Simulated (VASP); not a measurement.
Input of a VASP 6.6.1 run:

INCAR

```
SYSTEM = Te2Pd
ALGO = Fast
EDIFF = 1E-6
ENCUT = 520
GGA = PS
ISIF = 2
ISMEAR = 0
ISPIN = 2
LASPH = .TRUE.
LCHARG = .TRUE.
LDAU = .TRUE.
LDAUJ = 0 0
LDAUL = 2 -1
LDAUPRINT = 1
LDAUTYPE = 2
LDAUU = 2.5 0
LELF = .TRUE.
LMAXMIX = 4
LORBIT = 11
LREAL = .FALSE.
LVHAR = .TRUE.
LWAVE = .FALSE.
MAGMOM = 0.5 -0.5 0 0 0 0
NBANDS = 35
NELM = 80
PREC = Accurate
SIGMA = 0.05
```

KPOINTS

```
k-points
0
G
  7 7 4
  0 0 0
```

File POSCAR:

```
Te2Pd
1.0
    4.0279999100      0.0000000000      0.0000000000
   -2.0139999500      3.4883502500      5.1180000600
    0.0000000000      0.0000000000     10.2360001200
Pd Te
2 4
Direct
    0.0000000000      0.0000000000      0.0000000000
    0.0000000000      0.0000000000      0.5000000000
    0.3333333333      0.6666666667      0.7916666667
    0.6666666667      0.3333333333      0.2083333334
    0.3333333333      0.6666666667      0.2916666666
    0.6666666667      0.3333333333      0.7083333334
```

Potentials or basis: VASP PAW PBE potentials, release 64 (Pd, Te).

Command:

```console
$ cat potpaw_PBE.64/Pd/POTCAR potpaw_PBE.64/Te/POTCAR > POTCAR
$ mpirun -np 1 vasp_std > vasp.out
```

Q: Predict the net moment.

A: 0.00 μB per cell.

Q: Estimate the band gap on the k mesh.

A: None (metal or under the smearing width).

Q: What does it give for the largest force?

A: 0.652 eV/Å.

Q: Estimate the pressure.

A: 1.5 GPa.

Forces on the atoms (eV/Å):
```
Pd   0.000  0.000  0.000
Pd   0.000  0.000  0.000
Te   0.000  0.001  0.652
Te   0.000 -0.001 -0.652
Te   0.000  0.001  0.652
Te   0.000 -0.001 -0.652
```

Caveat: the PAW data sets were made with another functional, which shifts forces and pressure a little; the U is typed as a test and isn't derived for this compound. The state reached can hang on the start; a lower one may exist.

The PBEsol+U single point behind this (6 atoms in its input) took 12 min (wall time) on one MPI rank of Intel Xeon Platinum 8488C (Sapphire Rapids). The host was shared with other jobs, which can slow a run.
